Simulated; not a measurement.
# Ag (Fm-3m): further runs

The runs below take Ag through relaxation of cell and atoms, with PBEsol+D4, RPBE+D3(BJ), RPBE+D4, revPBE+D3(BJ), revPBE+D4.

Everything below comes from runs of the program. Logs are shortened: lines on timing, memory, paths and dates and some standing lists are left out, and cuts for length are marked.

### Step 1. The crystal as given

The structure is cubic, space group Fm-3m (No. 225). Conventional cell: a = 4.085 Å, b = 4.085 Å, c = 4.085 Å, α = 90.00°, β = 90.00°, γ = 90.00°. Ag (site symmetry m-3m) is surrounded by 12 Ag at 2.89 Å.

### Step 2. Relaxation of cell and atoms, PBEsol+D4

input.yaml reads:

```yaml
crystal:
  lattice:
    - [0.0, 2.04275, 2.04275]
    - [2.04275, 0.0, 2.04275]
    - [2.04275, 2.04275, 0.0]
  atoms:
    - { symbol: Ag, position: [0.0, 0.0, 0.0] }
hamiltonian:
  xc: pbesol
  pseudopotentials: { kind: paw }
  dispersion: d4
kpoints:
  mp_grid: { grid: [11, 11, 11] }
scf:
  occupations: { method: fermi_dirac, width: 0.05 }
output:
  forces: true
  stress: true
relax:
  f_tol: 0.01
  max_steps: 40
  cell: { stress_tol: 0.05 }
```

Potentials or basis: built-in PAW.

Started as:

```
$ dft run input.yaml --threads 2 --pin off --max-ram 5632MiB --backend cpu --events-out ev --progress --plain --runs-dir out
```

Log:

```text
Warning: RAYON_NUM_THREADS=2 ignored (pool sized by the plan → 2); use --threads N
Engine: dft, aarch64-unknown-linux-gnu
Pseudopotentials: kind: paw
Pseudopotential: Ag, paw, valence charge 19, recommended cutoff 420 eV (normal), Ag.paw
Functional definition: PBEsol
  exchange = pbesol_x
  correlation = pbesol_c
Crystal: 1 atoms, lattice volume = 17.048 Å³
Basis set: ecut = 420 eV, 331 PW (Γ), exchange–correlation on 40×40×40 points (8 copies of the dense FFT grid, shifted against one another)
Bands: 14, of which v1, the nominal top of the filled ones, is band 10 counted from 1 (9 counted from 0)
Symmetry: 48 space group operations
Space group: Fm-3m (ITA 225), of the structure as read, at distance tolerance 2.6e-5 Å
k-points: 56 of 1331
Non-local potential: Ag, projectors of the file, l = 0: 3, l = 1: 2, l = 2: 2, l = 3: 1
PAW form: soft (Blöchl's): semilocal exchange-correlation on the pseudo side does not see the compensation charge
PAW frozen core: Ag, regenerated for the run's functional, and the local potential with it (the file was generated under x = pbe(κ = 0.804, μ = 0.2195149727645171), c = pbe(β = 0.06672455060314922))
PAW one-centre angular grid: Ag, 590 points (default); XC on 64 Gauss nodes
Initial density: superposition of atomic densities (neutral atoms: chi_scale 0, normalization atom), corrected by the library's trained network
Initial wavefunctions: pseudopotential atomic-orbital guess
Functional: x = pbesol(κ = 0.804, μ = 0.12345679012345678), c = pbesol(β = 0.046)
SCF iter   1: F=—  HF=-7522.584998 eV  |F-HF|=—  |Δ(HF+E_count)|=         —  Δρ=1.06e-2  dr2=1.82e-2  ethr=1.77e-3  ⟨swp⟩=4.6  Hψ=3959  notcnv=0
preconditioner: auto → none  [metal: Δε(μ)=0.105 eV  Ē_g=16.104 eV  σ=0.050 eV  W_gap=0.48  n_scr=8 (ndim 8)  ℏωp=29.8 eV  f_vac=0.000  D(μ)=0.30/eV (n_scr^D=0)  sad-step TF]
SCF iter   2: F=—  HF=-7522.580096 eV  |F-HF|=—  |Δ(HF+E_count)|=   4.90e-3  Δρ=2.87e-3  dr2=1.38e-3  ethr=9.57e-5  ⟨swp⟩=2.5  Hψ=1558  notcnv=0  defer=13
SCF iter   3: F=—  HF=-7522.579695 eV  |F-HF|=—  |Δ(HF+E_count)|=   4.00e-4  Δρ=9.11e-4  dr2=4.56e-5  ethr=7.24e-6  ⟨swp⟩=2.4  Hψ=1053  notcnv=0  defer=13
SCF iter   4: F=—  HF=-7522.579692 eV  |F-HF|=—  |Δ(HF+E_count)|=   2.80e-6  Δρ=1.31e-4  dr2=1.27e-6  ethr=2.40e-7  ⟨swp⟩=2.8  Hψ=1304  notcnv=0  defer=13
iter 5 did not close the SCF: its close was put off for the readings that it lacked (scf_convergence_deferred on its scf_iter line)
SCF iter   5: F=-7522.579693 eV  HF=-7522.579693 eV  |F-HF|=2.08e-9  |Δ(HF+E_count)|=   2.60e-7  Δρ=8.47e-6  dr2=5.34e-9  ethr=6.70e-9  ⟨swp⟩=2.0  Hψ=1240  notcnv=0  defer=13
SCF iter   6: F=-7522.579693 eV  HF=-7522.579693 eV  |F-HF|=1.22e-10  |Δ(HF+E_count)|=  3.73e-10  Δρ=1.23e-6  dr2=1.57e-10  ethr=2.81e-11  ⟨swp⟩=1.0  Hψ=2316  notcnv=0
SCF 1 converged in 6 iterations: F = -7522.579693 eV  dr2 = 1.57e-10
relax step   1: F+E_penalty+E_count = -7522.57969265 eV  Δ(F+E_penalty+E_count) = +0.000e0 eV  max|allowed force component| = 0.000e0 eV/Å  Δτ_max = 0.0000 Å  P = -5.805 GPa  Ω = 17.048 Å³  (6 SCF iters, dr2 threshold 1.00e-7 eV, accepted)
Crystal: 1 atoms, lattice volume = 15.463 Å³
Basis set: ecut = 420 eV, 307 PW (Γ), exchange–correlation on 40×40×40 points (8 copies of the dense FFT grid, shifted against one another)
Initial density: handed on by an earlier stage of this run
Initial wavefunctions: those handed on with the density
iter 1 solved again at ethr=8.80e-5 eV; its pass at ethr=3.10e-3 eV (dr2=1.67e-2 eV) is discarded
SCF iter   1: F=—  HF=-7522.585656 eV  |F-HF|=—  |Δ(HF+E_count)|=         —  Δρ=1.01e-2  dr2=1.68e-2  ethr=8.80e-5  ⟨swp⟩=1.0  Hψ=5366  notcnv=0
preconditioner: auto → none  [insulator: Δε(μ)=0.203 eV  Ē_g=17.126 eV  σ=0.050 eV  W_gap=0.76  n_scr=8 (ndim 8)  ℏωp=31.3 eV  f_vac=0.000  D(μ)=0.17/eV (n_scr^D=0)  ε∞_Penn≈4.3]
SCF iter   2: F=—  HF=-7522.581508 eV  |F-HF|=—  |Δ(HF+E_count)|=   4.15e-3  Δρ=5.59e-3  dr2=2.44e-3  ethr=8.80e-5  ⟨swp⟩=2.1  Hψ=1367  notcnv=0
SCF iter   3: F=—  HF=-7522.580702 eV  |F-HF|=—  |Δ(HF+E_count)|=   8.06e-4  Δρ=1.62e-3  dr2=1.86e-4  ethr=1.28e-5  ⟨swp⟩=2.4  Hψ=1255  notcnv=0
SCF iter   4: F=—  HF=-7522.580646 eV  |F-HF|=—  |Δ(HF+E_count)|=   5.58e-5  Δρ=1.23e-4  dr2=7.15e-7  ethr=9.79e-7  ⟨swp⟩=2.0  Hψ=991  notcnv=0
SCF iter   5: F=—  HF=-7522.580619 eV  |F-HF|=—  |Δ(HF+E_count)|=   2.69e-5  Δρ=1.33e-5  dr2=1.59e-8  ethr=5.26e-10  ⟨swp⟩=4.0  Hψ=2592  notcnv=0
SCF iter   6: F=-7522.580619 eV  HF=-7522.580619 eV  |F-HF|=6.55e-11  |Δ(HF+E_count)|=  3.42e-10  Δρ=1.14e-6  dr2=1.00e-10  ethr=8.36e-11  ⟨swp⟩=1.0  Hψ=2364  notcnv=0
SCF 2 converged in 6 iterations: F = -7522.580619 eV  dr2 = 1.00e-10
relax step   2: F+E_penalty+E_count = -7522.58061884 eV  Δ(F+E_penalty+E_count) = -9.262e-4 eV  max|allowed force component| = 0.000e0 eV/Å  Δτ_max = 0.0000 Å  P = +7.131 GPa  Ω = 15.463 Å³  energy of the carried Pulay correction = +4.500e-4 eV  (6 SCF iters, dr2 threshold 1.00e-7 eV, accepted)
Crystal: 1 atoms, lattice volume = 16.299 Å³
iter 1 solved again at ethr=2.69e-5 eV; its pass at ethr=3.10e-3 eV (dr2=5.12e-3 eV) is discarded
SCF iter   1: F=—  HF=-7522.597398 eV  |F-HF|=—  |Δ(HF+E_count)|=         —  Δρ=5.40e-3  dr2=5.25e-3  ethr=2.69e-5  ⟨swp⟩=1.0  Hψ=5386  notcnv=0
preconditioner: auto → none  [insulator: Δε(μ)=0.134 eV  Ē_g=16.696 eV  σ=0.050 eV  W_gap=0.58  n_scr=8 (ndim 8)  ℏωp=30.5 eV  f_vac=0.000  D(μ)=0.25/eV (n_scr^D=0)  ε∞_Penn≈4.3]
SCF iter   2: F=—  HF=-7522.596143 eV  |F-HF|=—  |Δ(HF+E_count)|=   1.26e-3  Δρ=3.18e-3  dr2=8.44e-4  ethr=2.69e-5  ⟨swp⟩=2.1  Hψ=1343  notcnv=0
SCF iter   3: F=—  HF=-7522.595888 eV  |F-HF|=—  |Δ(HF+E_count)|=   2.56e-4  Δρ=9.13e-4  dr2=6.64e-5  ethr=4.44e-6  ⟨swp⟩=2.5  Hψ=1230  notcnv=0
SCF iter   4: F=—  HF=-7522.595853 eV  |F-HF|=—  |Δ(HF+E_count)|=   3.48e-5  Δρ=8.02e-5  dr2=3.46e-7  ethr=3.49e-7  ⟨swp⟩=1.7  Hψ=961  notcnv=0
SCF iter   5: F=-7522.595853 eV  HF=-7522.595853 eV  |F-HF|=7.71e-10  |Δ(HF+E_count)|=   1.64e-7  Δρ=5.11e-6  dr2=1.45e-9  ethr=5.26e-10  ⟨swp⟩=4.0  Hψ=2551  notcnv=0
SCF 3 converged in 5 iterations: F = -7522.595853 eV  dr2 = 1.45e-9
relax step   3: F+E_penalty+E_count = -7522.59585309 eV  Δ(F+E_penalty+E_count) = -1.523e-2 eV  max|allowed force component| = 0.000e0 eV/Å  Δτ_max = 0.0000 Å  P = -0.743 GPa  Ω = 16.299 Å³  energy of the carried Pulay correction = +2.075e-4 eV  (5 SCF iters, dr2 threshold 1.00e-7 eV, accepted)
Crystal: 1 atoms, lattice volume = 16.216 Å³
iter 1 solved again at ethr=2.21e-7 eV; its pass at ethr=3.10e-3 eV (dr2=4.21e-5 eV) is discarded
SCF iter   1: F=—  HF=-7522.596104 eV  |F-HF|=—  |Δ(HF+E_count)|=         —  Δρ=5.30e-4  dr2=5.00e-5  ethr=2.21e-7  ⟨swp⟩=2.3  Hψ=4995  notcnv=0
preconditioner: auto → none  [insulator: Δε(μ)=0.146 eV  Ē_g=16.698 eV  σ=0.050 eV  W_gap=0.62  n_scr=8 (ndim 8)  ℏωp=30.6 eV  f_vac=0.000  D(μ)=0.23/eV (n_scr^D=0)  ε∞_Penn≈4.4]
SCF iter   2: F=—  HF=-7522.596092 eV  |F-HF|=—  |Δ(HF+E_count)|=   1.19e-5  Δρ=3.07e-4  dr2=7.94e-6  ethr=2.21e-7  ⟨swp⟩=2.1  Hψ=1102  notcnv=0
SCF iter   3: F=—  HF=-7522.596090 eV  |F-HF|=—  |Δ(HF+E_count)|=   2.59e-6  Δρ=8.56e-5  dr2=5.74e-7  ethr=4.18e-8  ⟨swp⟩=2.5  Hψ=1226  notcnv=0
SCF iter   4: F=-7522.596089 eV  HF=-7522.596089 eV  |F-HF|=6.78e-10  |Δ(HF+E_count)|=   1.66e-7  Δρ=7.13e-6  dr2=2.67e-9  ethr=5.26e-10  ⟨swp⟩=3.7  Hψ=2153  notcnv=0
SCF 4 converged in 4 iterations: F = -7522.596089 eV  dr2 = 2.67e-9
relax step   4: F+E_penalty+E_count = -7522.59608941 eV  Δ(F+E_penalty+E_count) = -2.363e-4 eV  max|allowed force component| = 0.000e0 eV/Å  Δτ_max = 0.0000 Å  P = -0.079 GPa  Ω = 16.216 Å³  energy of the carried Pulay correction = +2.309e-4 eV  (4 SCF iters, dr2 threshold 1.00e-7 eV, accepted)
Crystal: 1 atoms, lattice volume = 16.206 Å³
iter 1 solved again at ethr=3.11e-9 eV; its pass at ethr=3.10e-3 eV (dr2=5.91e-7 eV) is discarded
SCF iter   1: F=—  HF=-7522.596095 eV  |F-HF|=—  |Δ(HF+E_count)|=         —  Δρ=6.29e-5  dr2=7.05e-7  ethr=3.11e-9  ⟨swp⟩=2.2  Hψ=4989  notcnv=0
preconditioner: auto → none  [insulator: Δε(μ)=0.146 eV  Ē_g=16.708 eV  σ=0.050 eV  W_gap=0.62  n_scr=8 (ndim 8)  ℏωp=30.6 eV  f_vac=0.000  D(μ)=0.23/eV (n_scr^D=0)  ε∞_Penn≈4.4]
SCF iter   2: F=—  HF=-7522.596095 eV  |F-HF|=—  |Δ(HF+E_count)|=   2.16e-8  Δρ=3.79e-5  dr2=1.14e-7  ethr=3.11e-9  ⟨swp⟩=2.1  Hψ=1111  notcnv=0
SCF iter   3: F=-7522.596095 eV  HF=-7522.596095 eV  |F-HF|=2.47e-9  |Δ(HF+E_count)|=   3.47e-8  Δρ=1.18e-5  dr2=1.07e-8  ethr=8.31e-11  ⟨swp⟩=2.5  Hψ=2775  notcnv=0
SCF 5 converged in 3 iterations: F = -7522.596095 eV  dr2 = 1.07e-8
relax step   5: F+E_penalty+E_count = -7522.59609461 eV  Δ(F+E_penalty+E_count) = -5.203e-6 eV  max|allowed force component| = 0.000e0 eV/Å  Δτ_max = 0.0000 Å  P = +0.001 GPa  Ω = 16.206 Å³  energy of the carried Pulay correction = +2.337e-4 eV  (3 SCF iters, dr2 threshold 1.58e-8 eV, accepted)
Initial wavefunctions: pseudopotential atomic-orbital guess (no wavefunctions were taken with the density)
iter 1 solved again at ethr=8.21e-9 eV; its pass at ethr=3.10e-3 eV (dr2=1.56e-6 eV) is discarded
SCF iter   1: F=—  HF=-7522.595830 eV  |F-HF|=—  |Δ(HF+E_count)|=         —  Δρ=1.27e-4  dr2=4.82e-7  ethr=8.21e-9  ⟨swp⟩=3.0  Hψ=6135  notcnv=0
preconditioner: auto → none  [insulator: Δε(μ)=0.146 eV  Ē_g=16.709 eV  σ=0.050 eV  W_gap=0.62  n_scr=8 (ndim 8)  ℏωp=30.6 eV  f_vac=0.000  D(μ)=0.23/eV (n_scr^D=0)  ε∞_Penn≈4.4]
SCF iter   2: F=—  HF=-7522.595830 eV  |F-HF|=—  |Δ(HF+E_count)|=   1.10e-7  Δρ=5.60e-5  dr2=1.35e-7  ethr=2.53e-9  ⟨swp⟩=2.1  Hψ=1313  notcnv=0
SCF iter   3: F=—  HF=-7522.595830 eV  |F-HF|=—  |Δ(HF+E_count)|=   2.14e-8  Δρ=2.37e-5  dr2=2.65e-8  ethr=7.10e-10  ⟨swp⟩=2.2  Hψ=1049  notcnv=0
SCF iter   4: F=—  HF=-7522.595830 eV  |F-HF|=—  |Δ(HF+E_count)|=  4.93e-10  Δρ=3.04e-6  dr2=2.76e-10  ethr=1.40e-10  ⟨swp⟩=2.6  Hψ=1306  notcnv=0
SCF iter   5: F=-7522.595830 eV  HF=-7522.595830 eV  |F-HF|=0.00e0  |Δ(HF+E_count)|=  5.15e-10  Δρ=2.89e-8  dr2=6.41e-14  ethr=1.00e-12  ⟨swp⟩=3.0  Hψ=3143  notcnv=0
SCF 6 converged in 5 iterations: F = -7522.595830 eV  dr2 = 6.41e-14
relax step   6: F+E_penalty+E_count = -7522.59582983 eV  Δ(F+E_penalty+E_count) = +2.648e-4 eV  max|allowed force component| = 0.000e0 eV/Å  Δτ_max = 0.0000 Å  P = +0.013 GPa  Ω = 16.206 Å³  stress off target by 1.32e-2 GPa  SCF on the basis re-selected at this cell (its energy is not comparable with the rows above)  (5 SCF iters)
basis re-selected at this cell: Δ(F+E_penalty+E_count) = +2.648e-4 eV, ΔP = +0.012 GPa vs the last step (what re-selecting the basis moved, of the pressure what is left beyond the Pulay correction that the steps carried, after the strain that the cell walked since its last selection, with what the two solves' SCF thresholds leave and, on support functions, any second-order correction that the steps lacked; it is no measure of the basis error at this ecutwfc). This SCF's stress stands 1.32e-2 GPa from its target on what of the cell is left free (relax.cell.stress_tol is 5.00e-2 GPa) and its largest allowed force component is 0.00e0 eV/Å (relax.f_tol is 1.00e-2 eV/Å): within both
SCF converged after 5 iterations
Free energy (F): -7522.595830 eV
Harris-Foulkes:  -7522.595830 eV  (|F-HF|=0.00e0)
Internal energy: -7522.593907 eV  (E = F + TS)
E sigma→0 (E₀):  -7522.594868 eV
Entropy (-TS):   -0.001923 eV (-1.923 meV/atom)
Fermi energy:    18.528580 eV
--- Per-component energies (eV) ---
  E_band       = -217.190089
  E_kinetic    = 527.853378
  E_local      = -2113.990318  (includes V_loc(G=0)·N_el)
  E_nonlocal   = 82.279638
  E_hartree    = 966.197812
  E_xc         = -184.113584
  E_vxc        = -234.949768  (∫ρ·V_xc dr)
  E_paw        = -3834.308055  (= ΣΔE_a)
  E_vpaw       = -410.778925  (= ΣTr[D̂ρ^β])
  E_aug_tail   = 0.000280  (compensation charges beyond the density's cutoff)
  E_ewald      = -2966.488766
  E_disp       = -0.347032  (pairwise vdW)
  E_core_change = 0.322739  (= ΣΔE_core)
  E_smearing   = -0.001923  (= −TS)
  E_closure    = 0.000000  (closes the sum)
  Σ components = -7522.595830   (vs F -7522.595830, Δ=0.00e0)
--- Forces (eV/Å), atoms counted from 1 ---
  atom   1  Ag    -0.00000000     0.00000000    -0.00000000
  max |Σ_I F_I| component: 5.34e-32 eV/Å
--- Stress (GPa, compression-positive) ---
        0.013235      -0.000000      -0.000000
        0.000000       0.013235       0.000000
        0.000000      -0.000000       0.013235
  P = ⅓ Tr σ = 0.0132 GPa (0.132 kbar)
--- Relaxed structure (5 steps of the walk, 5 accepted, 1 SCFs on fresh bases) ---
  F+E_penalty+E_count = -7522.59582983 eV   max|allowed force component| = 0.000e0 eV/Å   (the final SCF, on the basis selected at the relaxed cell)
  cell:  # Å, volume = 16.2061 Å³
    - [2.4680751478341916e-35, 2.0085496781870407, 2.0085496781870407]
    - [2.0085496781870407, -2.9218778320536036e-34, 2.0085496781870407]
    - [2.0085496781870407, 2.0085496781870407, 5.079448995292791e-34]
  atoms:
    - { symbol: Ag, position: [0.0, 0.0, 0.0] }
```

It took 2.4 s on 2 threads of Arm Neoverse V2, shared host; peak memory 0.27 GiB.

What came out:

```yaml
Free_energy: -7522.5958 eV
Relaxed_volume: 16.21 Å³/atom
Relaxed_cell: a = 2.841 Å, b = 2.841 Å, c = 2.841 Å, α = 60.00°, β = 60.00°, γ = 60.00°
Space_group_after_relaxing_to_0.05_Å: Fm-3m (No. 225)
Energy_gained_by_relaxing: 16.1 meV/atom
Ionic_steps: 6
Pressure_after_relaxing: 0.0 GPa
```

The path:
| step | energy change (eV) | largest force (eV/Å) | volume (Å³) |
| --- | --- | --- | --- |
| 1 | 0.0000 | 0.0000 | 17.05 |
| 2 | -0.0009 | 0.0000 | 15.46 |
| 3 | -0.0162 | 0.0000 | 16.30 |
| 4 | -0.0164 | 0.0000 | 16.22 |
| 5 | -0.0164 | 0.0000 | 16.21 |
| 6 | -0.0161 | 0.0000 | 16.21 |

Final structure:
```
Ag
1.0
     0.00000    2.00855    2.00855
     2.00855    0.00000    2.00855
     2.00855    2.00855    0.00000
Ag
1
Direct
  0.00000 0.00000 0.00000
```

Caveat: the plane-wave basis is chosen anew once the cell has moved, so the energies of steps on either side of that aren't comparable; the PAW data sets come from PBE, with cores solved anew for the run's functional, which leaves a small shift of forces and pressure.

### Step 3. Relaxation of cell and atoms, RPBE+D3(BJ)

input.yaml, as its differences from that of step 2:

```diff
@@ -8,5 +8,5 @@
 hamiltonian:
-  xc: pbesol
+  xc: rpbe
   pseudopotentials: { kind: paw }
-  dispersion: d4
+  dispersion: d3bj
 kpoints:
```

Potentials or basis: built-in PAW.

Started as:

```
$ dft run input.yaml --threads 2 --pin off --max-ram 5632MiB --backend cpu --events-out ev --progress --plain --runs-dir out
```

Log:

```text
Warning: RAYON_NUM_THREADS=2 ignored (pool sized by the plan → 2); use --threads N
[... 3 set-up lines as earlier in the session ...]
Functional definition: RPBE
  parameter kappa = 0.804
  parameter beta = 0.06672455060314922
  exchange = rpbe_x(kappa = kappa, mu = beta*pi^2/3)
  correlation = pbe_c(beta = beta)
Crystal: 1 atoms, lattice volume = 17.048 Å³
Basis set: ecut = 420 eV, 331 PW (Γ), exchange–correlation on 40×40×40 points (8 copies of the dense FFT grid, shifted against one another)
Bands: 14, of which v1, the nominal top of the filled ones, is band 10 counted from 1 (9 counted from 0)
[... 2 set-up lines as earlier in the session ...]
k-points: 56 of 1331
[... 6 set-up lines as earlier in the session ...]
Functional: x = rpbe, c = pbe(β = 0.06672455060314922)
SCF iter   1: F=—  HF=-7601.465082 eV  |F-HF|=—  |Δ(HF+E_count)|=         —  Δρ=4.83e-3  dr2=3.41e-3  ethr=1.77e-3  ⟨swp⟩=4.6  Hψ=3976  notcnv=0
preconditioner: auto → none  [metal: Δε(μ)=0.097 eV  Ē_g=16.336 eV  σ=0.050 eV  W_gap=0.44  n_scr=8 (ndim 8)  ℏωp=29.8 eV  f_vac=0.000  D(μ)=0.36/eV (n_scr^D=0)  sad-step TF]
SCF iter   2: F=—  HF=-7601.464453 eV  |F-HF|=—  |Δ(HF+E_count)|=   6.29e-4  Δρ=1.56e-3  dr2=2.63e-4  ethr=1.80e-5  ⟨swp⟩=1.7  Hψ=1361  notcnv=0
SCF iter   3: F=—  HF=-7601.464457 eV  |F-HF|=—  |Δ(HF+E_count)|=   4.02e-6  Δρ=5.05e-4  dr2=1.03e-5  ethr=1.38e-6  ⟨swp⟩=2.5  Hψ=1070  notcnv=0
SCF iter   4: F=—  HF=-7601.464466 eV  |F-HF|=—  |Δ(HF+E_count)|=   8.98e-6  Δρ=5.22e-5  dr2=2.06e-7  ethr=5.43e-8  ⟨swp⟩=2.0  Hψ=1222  notcnv=0
iter 5 did not close the SCF: its close was put off for the readings that it lacked (scf_convergence_deferred on its scf_iter line)
[... 53 lines left out ...]
E sigma→0 (E₀):  -7601.744458 eV
Entropy (-TS):   -0.001217 eV (-1.217 meV/atom)
Fermi energy:    22.260472 eV
--- Per-component energies (eV) ---
  E_band       = -156.484197
  E_kinetic    = 531.095950
  E_local      = -1904.212442  (includes V_loc(G=0)·N_el)
  E_nonlocal   = 78.349870
  E_hartree    = 893.056498
  E_xc         = -187.009189
  E_vxc        = -237.542015  (∫ρ·V_xc dr)
  E_paw        = -3909.491719  (= ΣΔE_a)
  E_vpaw       = -410.288824  (= ΣTr[D̂ρ^β])
  E_aug_tail   = 0.000318  (compensation charges beyond the density's cutoff)
  E_ewald      = -3099.766116
  E_disp       = -3.656385  (pairwise vdW)
  E_core_change = -0.110634  (= ΣΔE_core)
  E_smearing   = -0.001217  (= −TS)
  E_closure    = 0.000000  (closes the sum)
  Σ components = -7601.745067   (vs F -7601.745067, Δ=0.00e0)
--- Forces (eV/Å), atoms counted from 1 ---
  atom   1  Ag    -0.00000000     0.00000000     0.00000000
  max |Σ_I F_I| component: 4.11e-32 eV/Å
--- Stress (GPa, compression-positive) ---
        0.009028      -0.000000       0.000000
       -0.000000       0.009028      -0.000000
        0.000000      -0.000000       0.009028
  P = ⅓ Tr σ = 0.0090 GPa (0.090 kbar)
--- Relaxed structure (4 steps of the walk, 4 accepted, 1 SCFs on fresh bases) ---
  F+E_penalty+E_count = -7601.74506683 eV   max|allowed force component| = 0.000e0 eV/Å   (the final SCF, on the basis selected at the relaxed cell)
  cell:  # Å, volume = 14.2043 Å³
    - [3.0572232447633607e-34, 1.9221902018131563, 1.9221902018131563]
    - [1.9221902018131563, 4.362912278140841e-34, 1.9221902018131563]
    - [1.9221902018131563, 1.9221902018131563, -1.8789184371302492e-34]
  atoms:
    - { symbol: Ag, position: [0.0, 0.0, 0.0] }
```

Wall time 1.7 s (2 threads of Arm Neoverse V2, shared host); peak memory 0.27 GiB.

What came out:

```yaml
Free_energy: -7601.7451 eV
Relaxed_volume: 14.20 Å³/atom
Relaxed_cell: a = 2.718 Å, b = 2.718 Å, c = 2.718 Å, α = 60.00°, β = 60.00°, γ = 60.00°
Space_group_after_relaxing_to_0.05_Å: Fm-3m (No. 225)
Energy_gained_by_relaxing: 280.6 meV/atom
Ionic_steps: 5
Pressure_after_relaxing: 0.0 GPa
```

The path:
```csv
step,energy change (eV),largest force (eV/Å),volume (Å³)
1,0.0000,0.0000,17.05
2,-0.2717,0.0000,14.67
3,-0.2798,0.0000,13.97
4,-0.2825,0.0000,14.20
5,-0.2806,0.0000,14.20
```

Final structure:
```yaml
crystal:
  lattice:
    - [0.00000, 1.92219, 1.92219]
    - [1.92219, 0.00000, 1.92219]
    - [1.92219, 1.92219, 0.00000]
  atoms:
    - { symbol: Ag, position: [0.00000, 0.00000, 0.00000] }
```

Caveat: the volume moved by over 15 %; the plane-wave basis is chosen anew once the cell has moved, so the energies of steps on either side of that aren't comparable; the volume moved by -17 % from the deposited cell, more than functionals usually miss; the PAW data sets come from PBE, with cores solved anew for the run's functional, which leaves a small shift of forces and pressure.

(Continued in part 2 of 2.)
